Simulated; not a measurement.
A crystal relaxed with r2SCAN in a PAW code has space group I2_12_12_1 (No. 24) and a = 6.099 Å, b = 6.309 Å, c = 11.519 Å.

```json
{"atom": "Xx", "site": "4c", "x": "0.0000", "y": "0.2500", "z": "0.8814"}
{"atom": "Ag", "site": "4c", "x": "0.5000", "y": "0.7500", "z": "0.8897"}
{"atom": "Te", "site": "4a", "x": "0.7640", "y": "0.5000", "z": "0.7500"}
{"atom": "Se", "site": "4b", "x": "0.2500", "y": "0.4620", "z": "0.0000"}
```

r2SCAN gives a direct gap of 0.79 eV at Γ. With HSE06 the gap is 1.28 eV and direct, at Γ. With PBE the gap is 0.34 eV and direct, at Γ. Meshes: r2SCAN 6×6×6, HSE06 4×4×4, PBE 6×6×6.

**Question.** Which element is Xx?
A. Ga
B. In
C. Al
D. Tl

**Answer.** A. Xx is Ga: GaAgTeSe (I2_12_12_1) from a database structure. Around Ga lie 2 Se at 2.45 Å and 2 Te at 2.62 Å; around Ag lie 2 Se at 2.69 Å and 2 Te at 2.77 Å; around Te lie 2 Ga at 2.62 Å and 2 Ag at 2.77 Å; around Se lie 2 Ga at 2.45 Å and 2 Ag at 2.69 Å.

Spin-unpolarised throughout; all numbers are computed.

Spin-orbit coupling is left out, which matters wherever the heavy atoms make up the band edges.

Time and hardware: 6 timed runs behind this (inputs of 8 atoms) needed 47 s to 8 min of wall time each (median 3.3 min), on 4 threads of Arm Neoverse V1. Of these: PBE band structure, 47 s; HSE06 single point, 7.9 min. Each time covers all that its run computed. The hosts were shared with other jobs. The program was a development build.
